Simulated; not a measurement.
The calculation used DFT PBE, scalar-relativistic, plane waves, PAW.

Settings: cutoff 420 eV, Γ-centred mesh 6×6×6 on the computed 4-atom cell, Gaussian smearing of 0.02 eV; no spin polarisation.

```
CELL_PARAMETERS angstrom
2.31113 -6.46595 0.00000
2.42987 6.50806 0.00000
0.00000 0.00000 5.42780
ATOMIC_POSITIONS crystal
Tl 0.55644 0.34788 0.25000
Tl 0.35555 0.55025 0.75000
I 0.92467 0.17775 0.25000
I 0.16334 0.92412 0.75000
```

(1) Is this geometry at equilibrium? Which atom feels the largest force?

(2) Give all forces and the stress.

Spin–orbit coupling is left out, which can shift energies with elements as heavy as these.

Results:

(1) It isn't. Atom 4 (I) feels (-0.24, -0.26, 0.00) eV/Å, 0.350 eV/Å in size.

(2)
```csv
atom,Fx,Fy,Fz
Tl1,0.230,-0.174,0.000
Tl2,0.247,0.213,0.000
I3,-0.241,0.218,0.000
I4,-0.236,-0.258,0.000
```
Stress (GPa, compression positive):
```
 0.44 -0.02  0.00
-0.02  0.71  0.00
 0.00  0.00  1.14
```

The PBE single point behind this (4 atoms in its input) took 58 s on one thread (processor not recorded). The program was a development build.
